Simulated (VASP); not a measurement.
A run of VASP 6.6.1:

Contents of INCAR:

```
PREC = Accurate
ENCUT = 450
EDIFF = 1E-5
ISMEAR = 0
SIGMA = 0.03
LREAL = Auto
LASPH = True
NELM = 120
ALGO = Normal
ISIF = 2
LWAVE = False
LCHARG = False
ISPIN = 2
MAGMOM = 0 0 0 0 0 0 0 0 0 0 0 0.6 -0.6 0.6 0 0 0 0 0 0.6 0 0 0
LORBIT = 11
NUPDOWN = 0
NBANDS = 67
ISYM = 0
KPAR = 4
```

File KPOINTS:

```
Automatic mesh
0
Gamma
  2 3 3
```

Contents of POSCAR:

```
Si11C12                                 
1.0
    0.0000000000      6.5370000000      6.5370000000
    4.3580000000      0.0000000000      4.3580000000
    4.3580000000      4.3580000000      0.0000000000
  Si              C             
    11    12
Direct
     0.9929783464130953    0.9971903370931351    0.5065770354849786
     0.9930809683554849    0.5040552828336038    0.9993112300723738
     0.9911531258735149    0.5070359367888209    0.5089201487471990
     0.3396866442341575    0.9981302621078726    0.0004616723235027
     0.3386242337203789    0.9994068214450321    0.4953978061155264
     0.3386345872827558    0.4930773392234016    0.0016635336834898
     0.3323222420336772    0.4997725954957202    0.5020882541055065
     0.6767277378002746    0.9968464605655706    0.9990224558893416
     0.6686221510623290    0.0010587356023968    0.4965117246111818
     0.6685755379375053    0.4944168458453945    0.0031117312588940
     0.6661816764403731    0.4994316760177968    0.5015404873682924
     0.0958108879382001    0.1442462086895572    0.1466932471841005
     0.0938195231734980    0.1468463248458832    0.5664703598150062
     0.0938121356127752    0.5642857711963553    0.1488545829741616
     0.0816895435310016    0.6251176927088803    0.6273173428286267
     0.4296348800462080    0.1181318878381547    0.1204464743564089
     0.4151586311621930    0.1258462411323293    0.6274839921808688
     0.4151639931709006    0.6252964692493697    0.1280529363679304
     0.4151310726392262    0.6250640501759648    0.6273598016139227
     0.7417767201848275    0.1295526316621292    0.1316640661626686
     0.7484365810258142    0.1253154884255627    0.6262161086210426
     0.7485018637533782    0.6239850451737241    0.1273787782464749
     0.7455389166084361    0.6271058958833361    0.6292042299885113
```

Potentials or basis: VASP PAW LDA potentials, release 64 (Si, C).

Launch:

```sh
$ cat potpaw_LDA.64/Si/POTCAR potpaw_LDA.64/C/POTCAR > POTCAR
$ mpirun -np 4 vasp_std > vasp.out
```

Hardware: 4 MPI ranks on Intel(R) Xeon(R) Platinum 8259CL CPU @ 2.50GHz (Skylake/Cascade Lake) (shared host).

Problem. How long does it take, and how much memory?

Solution. Run time: 3.1 min on 4 MPI ranks on Intel(R) Xeon(R) Platinum 8259CL CPU @ 2.50GHz (Skylake/Cascade Lake), on a shared host, peak memory 0.41 GiB a rank. Counts: scf iterations 16, k points 10.
